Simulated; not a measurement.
**Na2MoO4: field gradients at two levels of theory**

Cell: a COD entry, its atoms then relaxed with PBE in this cell.

Space group Fd-3m:1 (No. 227); a = 9.1089 Å.

```csv
site,Wyckoff,site symmetry,x,y,z
Na,16c,.-3m,0.6250,0.6250,0.1250
Mo,8b,-43m,0.0000,0.0000,0.5000
O,32e,.3m,0.8871,0.8871,0.3871
```

One atom of each set is listed; the run and its k-mesh use a cell of 14 atoms with edges of 6.44, 6.44, 6.44 Å.

First run. Computed with an electronic-structure code: DFT, PBE, plane waves and PAW, scalar-relativistic, 420 eV cutoff, Γ-centred 4×4×4 k-points, Fermi–Dirac smearing 0.02 eV.

| site | V_zz (10²¹ V/m²) | η |
| --- | --- | --- |
| Na | 1.00 | 0.00 |
| O | 2.43 | 0.00 |

Second run. The same atoms and settings, except that the functional is r2SCAN and the cutoff is 500 eV.

Problem. Given the first result, estimate the second.

Solution. 

| site | V_zz | η | change of V_zz |
| --- | --- | --- | --- |
| Na | 1.00 | 0.00 | 0.00 |
| O | 2.65 | 0.00 | +0.22 |

The largest change of V_zz is on O, from 2.43 to 2.65. In per cent, |V_zz| changes by 0 on Na, +9 on O (all sites that start above 0.5). Sites without a gradient aren't listed.

Without spin–orbit coupling (the program notes it for Mo) the gradients can shift by some per cent, and by up to a factor of two, as the program warns.
For the second run: The largest force is 0.3 eV/Å, so the atoms aren't at the calculated equilibrium and relaxing them would move these values.

Timing: of two timed runs behind this (inputs of 14 atoms), the shorter took 15 s of wall time and the longer 17 s, on one thread of Intel Xeon Platinum 8375C (Ice Lake). Launch command: `dft run input.yaml --threads 1 --pin off --max-ram 2560MiB --backend cpu --events-out ev --progress --plain --runs-dir out`. The hosts were shared, so the times are rough. The program was a development build.
